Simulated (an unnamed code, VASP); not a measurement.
**C in VASP and in the unnamed code**

```
C
1.0
     3.02024    0.00000    0.00000
    -1.51012    2.61560    0.00000
     0.00000    0.00000    4.99850
C
4
Direct
  0.33333 0.66667 0.06309
  0.66667 0.33333 0.56309
  0.33333 0.66667 0.43691
  0.66667 0.33333 0.93691
```

Alike in both runs: task relaxation of cell and atoms; functional r2SCAN; k mesh 6 × 6 × 4; occupations gaussian, width 0.1 eV; no spin polarisation.

|  | VASP | unnamed code |
| --- | --- | --- |
| version | VASP 6.6.1 | unnamed code |
| potentials or method | VASP PAW PBE potentials, release 64 (C) | scalar-relativistic, plane waves, PAW |
| plane-wave cutoff (eV) | 600 | 500 |
| valence electrons in the cell | 16 | 16 |

The unnamed code gave:

```
gap on the k mesh at the Fermi level, each at its own relaxed structure (eV) : 3.60
relaxed volume (Å³/atom)                                                     : 5.65
relaxed cell length with the largest relative difference (Å)                 : 2.503
energy change over the relaxation (meV/atom)                                 : -1754
```

Task: Estimate VASP's values.

Result: gap on the k mesh at the Fermi level, each at its own relaxed structure (eV): 3.58; relaxed volume (Å³/atom): 5.66; relaxed cell length with the largest relative difference (Å): 2.505; energy change over the relaxation (meV/atom): -1750.

Caveats: the volume moved by over 15 % (VASP); the PAW data sets were made with another functional, which shifts forces and pressure a little (VASP).

Cost of the runs:

- unnamed code: 33 s of wall time on 1 thread of an Intel Xeon at 2.5 GHz (Skylake/Cascade Lake), started by `dft run input.yaml --threads 1 --pin off --max-ram 2560MiB --backend cpu --events-out ev --progress --plain --runs-dir out`.

Each time is that of a single run on a shared host, so it is rough. The unnamed code's time covers its whole relaxation, of 10 steps. The unnamed code was a development build. These times show the scale of the cost.
